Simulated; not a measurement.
# 135Ba nuclear quadrupole resonance in Ba₃B₂O₆

Cell: a computed structure from the Materials Project (it need not be an observed phase), atoms as given.

Space group Pnnm (No. 58); a = 5.2746, b = 7.1544, c = 10.3044 Å.

```csv
site,Wyckoff,site symmetry,x,y,z
Ba1,2a,..2/m,0.5000,0.5000,0.5000
Ba2,4f,..2,0.0000,0.5000,0.8108
B,4g,..m,0.5285,0.2657,0.0000
O11,4g,..m,0.2720,0.3101,0.0000
O12,8h,1,0.1583,0.2655,0.3826
```

One atom of each set is listed.

Method: Kohn–Sham DFT, r2SCAN, plane waves and PAW, scalar-relativistic, 500 eV cutoff, Γ-centred 4×3×3 k-points, Fermi–Dirac smearing 0.02 eV.

135Ba: I = 3/2, Q = 153.0 mb (year-2017 value). Static lattice, zero field.

Sites with a gradient: Ba1 (2 atoms; 6 O at 2.64–2.74 Å); Ba2 (4 atoms; 6 O at 2.72–2.78 Å).

**Question.** The simulated spectrum has lines at 16.9, 55.5 MHz. Sort them into the sets that belong together, and say which site each set most likely comes from.

**Answer.** For I = 3/2 there is one line, ν = (|C_Q|/2)(1 + η²/3)^½. Ba1: 55.5 MHz (|C_Q| = 100 MHz, η = 0.82). Ba2: 16.9 MHz (|C_Q| = 30.5 MHz, η = 0.82).

The sites follow from the calculation. Like point charges on the first shell alone (each adding as 1/d³) would give the same order.

The largest force is 0.4 eV/Å, so the atoms aren't at the calculated equilibrium and relaxing them would move these values. Without spin–orbit coupling (the program notes it for Ba) the gradients can shift by some per cent, and by up to a factor of two, as the program warns.

Timing: the run behind this (22 atoms in its input) took 1.7 min of wall time on one thread of Arm Neoverse V1. The command was `dft run input.yaml --threads 1 --pin off --max-ram 2560MiB --backend cpu --events-out ev --progress --plain --runs-dir out`. The host was shared, so the time is rough. The program was a development build.
